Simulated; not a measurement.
## GaP: how the plane-wave cutoff moves the results

All numbers below come from an electronic-structure code, DFT PBE, scalar-relativistic, plane waves, PAW.

```
CELL_PARAMETERS angstrom
1.94267 1.20634 6.32523
-1.95885 1.21515 6.32858
-0.00047 -2.19370 6.28717
ATOMIC_POSITIONS crystal
Ga 0.43405 0.43627 0.42890
Ga 0.57611 0.55486 0.56080
P 0.04959 0.06829 0.05102
P 0.94073 0.93232 0.95434
```

```
Γ-centred k-mesh               : 8×8×8
occupation rule                : Gaussian smearing, 0.02 eV
spin treatment                 : unpolarised
valence charge of the PAW sets : Ga 13, P 5
```

The atoms are held and the plane-wave cutoff is swept. Energies are extrapolated to zero smearing and count from the reference run, 600 eV. The cell was strained and its atoms displaced at random, so that forces don't vanish. Pressure is positive in compression and holds a correction for the finite cutoff (Pulay stress).

Times are rough; the reference took 51 s on 1 thread of Intel(R) Xeon(R) Platinum 8488C (Sapphire Rapids) (shared host), peak memory 0.88 GiB.

(1) One run gave ΔE = 4385 meV/atom and P = 0.61 GPa. Which plane-wave cutoff did it use, of 200, 250, 300, 350, 420?

Results:

(1) 200 eV. All runs:

| cutoff (eV) | ΔE (meV/atom) | P (GPa) | largest change of a force component (eV/Å) | gap on mesh (eV) | plane waves at Γ | wall time (s) |
| --- | --- | --- | --- | --- | --- | --- |
| 200 | 4385 | 0.61 | 0.250 | 0.849 | 547 | 12 |
| 250 | 708 | 1.24 | 0.047 | 0.822 | 733 | 16 |
| 300 | 79.9 | 0.81 | 0.016 | 0.797 | 1011 | 20 |
| 350 | 7.55 | 0.82 | 0.004 | 0.791 | 1229 | 23 |
| 420 | 1.01 | 0.77 | 0.000 | 0.791 | 1671 | 30 |
| 600 | 0.00 | 0.77 | 0.000 | 0.791 | 2811 | 51 |

This form isn't the usual stable structure of the compound.